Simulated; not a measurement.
What moves the field gradients of CsCa₂Ta₃O₁₀?

Cell of run 1: a Materials Project structure (computed, not necessarily an observed phase), atoms as given.

```cif
data_CsCa2Ta3O10
_symmetry_space_group_name_H-M 'P4/mmm'
_symmetry_Int_Tables_number 123
_cell_length_a 3.9506
_cell_length_b 3.9506
_cell_length_c 15.5136
_cell_angle_alpha 90.000
_cell_angle_beta 90.000
_cell_angle_gamma 90.000
loop_
_atom_site_label
_atom_site_type_symbol
_atom_site_symmetry_multiplicity
_atom_site_Wyckoff_symbol
_atom_site_fract_x
_atom_site_fract_y
_atom_site_fract_z
Cs Cs 1 d 0.5000 0.5000 0.5000
Ca Ca 2 h 0.5000 0.5000 0.8519
Ta4 Ta 1 a 0.0000 0.0000 0.0000
Ta5 Ta 2 g 0.0000 0.0000 0.2754
O7 O 2 g 0.0000 0.0000 0.6086
O9 O 4 i 0.5000 0.0000 0.7512
O13 O 2 f 0.0000 0.5000 0.0000
O15 O 2 g 0.0000 0.0000 0.1270
```

One atom of each set is listed.

All runs are DFT with the program (plane waves and PAW, scalar-relativistic unless spin–orbit coupling is named, Γ-centred meshes, Fermi–Dirac smearing where given) in this cell.

Run 1: PBE, atoms as given; 420 eV, 5×5×2 k-points, smearing 0.02 eV.
Run 2: r2SCAN, atoms as given; 500 eV, 5×5×2 k-points, smearing 0.02 eV.
Run 3: PBE with spin–orbit coupling, atoms as given; 420 eV, 5×5×2 k-points, smearing 0.02 eV.

| run | Cs V_zz (η) | Ta4 V_zz (η) | Ta5 V_zz (η) | O13 V_zz (η) |
| --- | --- | --- | --- | --- |
| 1 | 0.82 (0.00) | -11.03 (0.00) | -10.96 (0.00) | -1.12 (0.34) |

The results of the other runs, out of order. V_zz in 10²¹ V/m²; 4 of the 8 sets of like atoms are followed.

| result | Cs V_zz (η) | Ta4 V_zz (η) | Ta5 V_zz (η) | O13 V_zz (η) |
| --- | --- | --- | --- | --- |
| A | 0.82 (0.00) | -11.29 (0.00) | -11.59 (0.00) | -1.15 (0.42) |
| B | 1.39 (0.00) | -11.47 (0.00) | -9.09 (0.00) | -1.22 (0.49) |

(1) Which result belongs to which run?

## Answers

(1) A is run 3, B is run 2. Taken one at a time, the functional (r2SCAN with its higher cutoff) moves the tensors on these sites by up to 1.87 (largest principal value of the change, on Ta5), spin–orbit coupling by 0.63 (Ta5).

With these PAW files V_zz is typically within 2 to 3 % of all-electron values, but misses above 10 % occur on Ta. In runs 1, 2, 3 the atoms aren't at the calculated equilibrium (largest force 0.32, 0.93, 0.35 eV/Å).

Run times: 3 timed runs behind this (inputs of 16 atoms) needed 28 s to 4.4 min of wall time each, on one thread of Arm Neoverse V1. Launch command: `dft run input.yaml --threads 1 --pin off --max-ram 2560MiB --backend cpu --events-out ev --progress --plain --runs-dir out`. The hosts were shared, and the program was a development build.
